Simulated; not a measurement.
Here is a calculation.

Contents of input.yaml:

```yaml
crystal:
  lattice:
    - [4.2921, 0.0, 0.0]
    - [0.0, 4.2921, 0.0]
    - [0.0, 0.0, 4.2921]
  atoms:
    - { symbol: Yb, position: [0.0, 0.0, 0.0], spin: 1.0 }
    - { symbol: Al, position: [0.5, 0.0, 0.5] }
    - { symbol: Al, position: [0.5, 0.5, 0.0] }
    - { symbol: Al, position: [0.0, 0.5, 0.5] }
hamiltonian:
  xc: pbe
  pseudopotentials: { kind: paw }
magnetization:
  spin_polarized: true
kpoints:
  mp_grid: { grid: [6, 6, 6] }
scf:
  occupations: { method: gaussian, width: 0.02 }
output:
  forces: true
  stress: true
  eigenvalues: true
  write_density: true
  write_potential: true
  elf: true
  volumetric_format: npy
```

Potentials or basis: built-in PAW.

Command:

```sh
$ dft run input.yaml --threads 2 --pin off --max-ram 5632MiB --backend cpu --events-out ev --progress --plain --runs-dir out
```

(1) What does it give for the pressure?

(2) Estimate the band gap on the k mesh.

(3) Predict the absolute moment.

(4) Estimate the net moment.

## Answers

(1) -2.8 GPa.

(2) none (metal or under the smearing width).

(3) 0.00 μB per cell.

(4) 0.00 μB per cell.

Caveat: spin-orbit coupling is left out, which moves the levels of the heavy elements; without U or exact exchange the f levels are misplaced, which can close gaps and shift moments and volumes; the starting moments weren't kept.

Run time: a run of the PBE single point behind this (4 atoms in its input) took 4.1 s on 2 threads of Arm Neoverse V1, with a peak memory of 0.37 GiB. The host was shared, and the program was a development build.
